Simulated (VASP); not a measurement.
Runs of VASP 6.6.1 on YB2. Symmetry: P6/mmm, No. 191, hexagonal system. The conventional cell has a = 3.304 Å, b = 3.304 Å, c = 3.846 Å, α = 90.00°, β = 90.00°, γ = 120.00°. Y (site symmetry 6/mmm) has 12 B at 2.71 Å as nearest neighbours. B (site symmetry -6m2) has 3 B at 1.91 Å as nearest neighbours. 

```csv
task,level,potentials or basis,spin,U,cell,k mesh,cutoff (eV),smearing,LDAUTYPE,hund's J,optimiser,gap on the mesh (eV),pressure (GPa)
density of states,PBE+TS+U,"VASP PAW PBE potentials, release 64 (Y_sv_GW, B_GW)","SOC, no magnetisation","Y d U = 4.5 eV, J = 1.0 eV",as given,7 × 7 × 5,550,fermi-dirac 0.02 eV,1,1,-,-,-4.9
single point,PBE,"VASP PAW PBE potentials, release 64 (Y_sv_GW, B_GW)",off,-,as given,9 × 9 × 7,550,gaussian 0.05 eV,-,-,-,none,-0.7
relaxation of the atoms,rev-vdW-DF2+U,"VASP PAW PBE potentials, release 64 (Y_sv, B)","collinear, ferromagnetic start, SOC",Y d U = 4.5 eV,atoms relaxed from: volume scaled by 1.08,7 × 7 × 5,500,gaussian 0.1 eV,-,-,vasp,-,-3.3
core levels,PBEsol+U,"VASP PAW PBE potentials, release 64 (Y_sv, B)",off,Y d U = 4 eV,as given,9 × 9 × 7,520,fermi-dirac 0.1 eV,-,-,-,none,(a)
```

Fill in the values left out.

(a) 6.0.

Caveats: the U is typed as a test and isn't derived for this compound (some runs); the PAW data sets were made with another functional, which shifts forces and pressure a little (some runs); the relaxation stopped at its first step, so nothing moved (some runs); U without spin polarisation on a metal has little footing (some runs).

A k mesh can miss the band edges, and rows without SOC leave out spin-orbit coupling on Y.

A gap of «none» marks a metal or a gap under the smearing width.

Cost: 4 timed runs behind this (inputs of 3 atoms) took 39 s to 12 min of wall time each, on one MPI rank of AMD EPYC 7R43 (Zen 3). Among them: PBE single point, 83 s; rev-vdW-DF2+U relaxation with spin-orbit coupling, 3.3 min. The times give a sense of scale, and aren't a controlled comparison. The hosts were shared, so the times are rough.
